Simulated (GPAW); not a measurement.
The system is Cs2AgBiBr6.

```
Bi Cs Ag Br
1.0
     0.00000    5.61610    5.61610
     5.61610    0.00000    5.61610
     5.61610    5.61610    0.00000
Bi Cs Ag Br
1 2 1 6
Cartesian
  0.0000 0.0000 0.0000
  8.4242 8.4242 8.4242
  2.8081 2.8081 2.8081
  5.6161 5.6161 5.6161
  5.6161 5.6161 8.4180
  5.6161 5.6161 2.8142
  2.8142 5.6161 5.6161
  5.6161 8.4180 5.6161
  8.4180 5.6161 5.6161
  5.6161 2.8142 5.6161
```

- Program: GPAW 26.7.0
- Task: relaxation of cell and atoms
- Functional: revPBE
- Potentials or basis: the program's PAW data sets (release 1.2.1) made for this functional
- Cutoff: 600 eV
- Basis: pw
- k mesh: 3 × 3 × 3
- Occupations: fermi-dirac, width 0.05 eV
- Spin: no spin polarisation

At the start: pressure 3.2 GPa; volume 35.43 Å³/atom.

Where does the relaxation end?

Over 9 steps the energy falls by 41.2 meV/atom and the volume is 40.45 Å³/atom (+14.2 %); space group Fm-3m (No. 225, to 0.05 Å).

The path:
```csv
step,energy change (eV),largest force (eV/Å),pressure (GPa),volume (Å³)
1,0.0000,0.2501,3.17,354.27
2,-0.0255,0.2035,3.03,355.33
3,-0.2223,0.3139,1.40,371.20
4,-0.2454,0.3754,1.07,375.56
5,-0.2905,0.4142,0.50,384.67
6,-0.3400,0.3631,0.04,394.32
7,-0.3904,0.2121,-0.21,403.08
8,-0.4105,0.0513,-0.13,405.54
9,-0.4120,0.0015,-0.04,404.53
```

Final structure:
```
Bi Cs Ag Br
1.0
     0.00000    5.87003    5.87003
     5.87003    0.00000    5.87003
     5.87003    5.87003    0.00000
Bi Cs Ag Br
1 2 1 6
Direct
  0.00000 0.00000 0.00000
  0.75000 0.75000 0.75000
  0.25000 0.25000 0.25000
  0.50000 0.50000 0.50000
  0.75169 0.75169 0.24831
  0.24831 0.24831 0.75169
  0.75169 0.24831 0.24831
  0.75169 0.24831 0.75169
  0.24831 0.75169 0.75169
  0.24831 0.75169 0.24831
```

Caveat: the real-space grid changes only in steps as the cell moves.

Time and hardware: the revPBE cell relaxation behind this (10 atoms in its input) took 17 min on one thread of Arm Neoverse V1. The host was shared with other jobs.
